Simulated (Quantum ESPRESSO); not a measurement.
# GaBi under changes of volume

One of the cells (32.238 Å³/atom); the others are scaled copies at fixed shape and fractional positions:

```xyz
2
Lattice="0.0000 3.1827 3.1827 3.1827 0.0000 3.1827 3.1827 3.1827 0.0000" Properties=species:S:1:pos:R:3 pbc="T T T"
Bi    0.0000    0.0000    0.0000
Ga    4.7740    4.7740    4.7740
```

The cell comes from a database or a generator and needn't be the stable form of this composition.

| Item | Value |
| --- | --- |
| Program | Quantum ESPRESSO 7.5 |
| Functional | PBE |
| Potentials or basis | SSSP 1.3 efficiency PBE |
| Cutoff | 952 eV |
| Density cutoff | 7619 eV |
| k mesh | 7 × 7 × 7 |
| Occupations | fermi-dirac, width 0.05 eV |
| Spin | no spin polarisation |

| volume (Å³/atom) | energy over the lowest point (meV/atom) | pressure (GPa) |
| --- | --- | --- |
| 30.304 | 43.75 | 4.6 |
| 30.949 | 27.31 | 3.5 |
| 31.594 | 15.11 | 2.5 |
| 32.238 | ? | ? |
| 32.883 | 1.81 | 0.8 |
| 33.528 | 0.00 | 0.0 |
| 34.173 | 1.00 | -0.6 |

Question: What does the run at 32.238 Å³/atom give?

Answer: Energy over the lowest point 6.72 meV/atom; pressure 1.6 GPa.

Worked out: A Birch-Murnaghan fit of order 3 (a polynomial in V^(-2/3)) to the other rows has its minimum at 33.61 Å³/atom with B0 = V·E''(V) = 36 GPa and B' = 4.3. It gives 6.74 meV/atom at 32.238 Å³/atom, against the run's 6.72, and -dE/dV = 1.6 GPa, against 1.6.

Energies are extrapolated to zero smearing.

Timing: 7 timed runs behind this (PBE single point; inputs of 2 atoms) took 65 to 98 s of wall time each (median 76 s), on one thread of Arm Neoverse V1. Launch command: `OMP_NUM_THREADS=1 pw.x -in pw.in > pw.out`. The hosts were shared, so the times are rough.
